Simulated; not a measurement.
Input of a run:

input.yaml

```yaml
crystal:
  lattice:
    - [2.538121, 0.0, 0.0]
    - [0.0, 2.538121, 0.0]
    - [0.0, 0.0, 2.538121]
  atoms:
    - { symbol: O, position: [0.0, 0.0, 0.0] }
    - { symbol: Li, position: [0.5, 0.5, 0.5] }
kpoints:
  mp_grid: { grid: [5, 5, 5] }
scf:
  occupations: { method: fermi_dirac, width: 0.05 }
hamiltonian:
  xc: { preset: hse06, exx: { coeff: 0.2, omega: 0.2 } }
  pseudopotentials: { kind: all_electron, datasets: crystal }
output:
  forces: true
  stress: true
```

Potentials or basis: all-electron PAW datasets made for the crystal.

Command:

```bash
$ dft run input.yaml --threads 1 --pin off --max-ram 3072MiB --backend cpu --events-out ev --progress --plain --runs-dir out
```

Question: Predict the pressure.

Answer: -9.3 GPa.

Question: Estimate the band gap on the k mesh.

Answer: None (metal or under the smearing width).

Caveat: the k mesh is coarse (spacing up to 0.50 Å⁻¹), so the values aren't converged, least of all with exact exchange; an odd number of electrons without spin polarisation forces a metal; a magnetic or distorted state may lie lower.

Timing: the HSE(alpha single point behind this (2 atoms in its input) took 13 s on one thread of Arm Neoverse V1, with a peak memory of 0.44 GiB. The host was shared, so the time is rough. The program was a development build.
